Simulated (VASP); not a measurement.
Crystal: LiTaO3.

```
Li Ta O
1.0
     2.57700    1.48783    4.59433
    -2.57700    1.48783    4.59433
     0.00000   -2.97566    4.59433
Li Ta O
2 2 6
Direct
  0.28253 0.28253 0.28253
  0.78253 0.78253 0.78253
  0.99931 0.99931 0.99931
  0.49931 0.49931 0.49931
  0.11856 0.36466 0.72604
  0.72604 0.11856 0.36466
  0.36466 0.72604 0.11856
  0.22604 0.86466 0.61856
  0.86466 0.61856 0.22604
  0.61856 0.22604 0.86466
```

Base run:

```yaml
Program: VASP 6.6.1
Functional: PBEsol
Potentials_or_basis: VASP PAW PBE potentials, release 64 (Li_sv, Ta_pv, O)
Cutoff: 600 eV
k_mesh: 5 × 5 × 5
Occupations: fermi-dirac, width 0.02 eV
Spin: no spin polarisation
```

Its results: band gap on the k mesh 3.69 eV, indirect (least direct gap 3.71 eV); largest force 0.006 eV/Å.

**Question.** The run is repeated on the same cell with these changes: functional from PBEsol to LDA; potentials or basis from VASP PAW PBE potentials, release 64 (Li_sv, Ta_pv, O) to VASP PAW LDA potentials, release 64 (Li_sv, Ta_pv, O); cutoff from 600 eV to 520 eV. What comes out?

**Answer.** Band gap on the k mesh 3.63 eV, indirect (least direct gap 3.65 eV); largest force 0.087 eV/Å.

Caveats: spin-orbit coupling is left out, which moves the levels of the heavy elements; an odd mesh through Γ misses points on the zone boundary, where band edges often lie; the PAW data sets were made with another functional, which shifts forces and pressure a little (some runs).

Run times: of two timed runs behind this (inputs of 10 atoms), the shorter took 1.9 min of wall time and the longer 2.6 min, on one MPI rank of Intel Xeon Platinum 8259CL (Skylake/Cascade Lake). Launch command: `mpirun -np 1 vasp_std > vasp.out`. The hosts were shared, so the times are rough.
